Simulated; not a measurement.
**RhPb**

**The experiment.** The Crystallography Open Database holds a cell as deposited of hexagonal RhPb (space group P6/mmm), temperature not stated (1972): a, c = 5.678, 4.428 Å, 20.61 Å³/atom.

The computed numbers are results of PBE, scalar-relativistic (no spin polarisation) in a plane-wave PAW code at 420 eV, Γ-centred 6×6×6 mesh, 0.05 eV Gaussian smearing. The datasets are the program's generated set soft_2.

```
Rh Pb
1.0
     5.75574    0.00000    0.00000
    -2.87787    4.98462    0.00000
     0.00000    0.00000    4.51424
Rh Pb
3 3
Direct
  0.50000 0.00000 0.00000
  0.50000 0.50000 0.00000
  0.00000 0.50000 0.00000
  0.33333 0.66667 0.50000
  0.66667 0.33333 0.50000
  0.00000 0.00000 0.00000
```

The chain of runs began from a cell as deposited in COD, expanded in volume.

The geometry was relaxed with PBE and stays fixed; the gap of the first row includes a band path, the others are on their meshes. A negative pressure means that the level wants a smaller cell.

```tsv
level	k-mesh	gap (eV)	P (GPa)	rough cost (core-min)
PBE	6×6×6	metal	0.0	–
```

(1) One more run on this cell gave a gap of zero (metallic), a pressure of -5.5 GPa. Which level was it?
A. LDA (6×6×6)
B. PBE with spin–orbit coupling (6×6×6)
C. PBEsol (6×6×6)
D. r²SCAN (6×6×6, 500 eV)

(2) One more run on this cell gave a gap of zero (metallic), a pressure of -8.5 GPa. Which level was it?
A. PBEsol (6×6×6)
B. LDA (6×6×6)
C. r²SCAN (6×6×6, 500 eV)
D. PBE with spin–orbit coupling (6×6×6)

Answers:

(1) C.

(2) B.

The levels offered and not asked for:
```
                       level         k-mesh  gap (eV)  P (GPa)  rough cost (core-min)
                      r²SCAN  6×6×6, 500 eV     metal     -3.4                    0.6
PBE with spin–orbit coupling          6×6×6     metal     -0.4                    2.6
```

**Reading the ladder.**

To first order a pressure P at this geometry moves the equilibrium volume by ΔV/V ≈ P/B0, with B0 = 109 GPa from PBE's equation of state: PBE with spin–orbit coupling −0.36/109.1 = −0.3 %, about 21.5 Å³/atom; r²SCAN −3.39/109.1 = −3.1 %, about 20.9 Å³/atom; PBEsol −5.47/109.1 = −5.0 %, about 20.5 Å³/atom; LDA −8.46/109.1 = −7.8 %, about 19.9 Å³/atom (from 21.59). These are estimates, not relaxations, and those over 6 % overshoot where the cell shrinks, since it stiffens.

The database's cell has 20.61 Å³/atom; among these estimates PBEsol comes closest.

The pressures rise from LDA over PBEsol to PBE. The gradient terms favour an uneven density and so weaken the binding; PBEsol's are smaller than PBE's, and LDA has none.

**Against experiment.** PBE gives 5.756, 4.514 Å and 21.59 Å³/atom, +4.8 % in volume (+1.6 % in length) from the database's cell. PBE usually overestimates volumes by a few per cent. Spin–orbit coupling, left out, also moves the volume of such heavy elements' compounds.

Pressures are a third of the stress tensor's trace; costs are rough, on shared cores (Arm Neoverse V2).
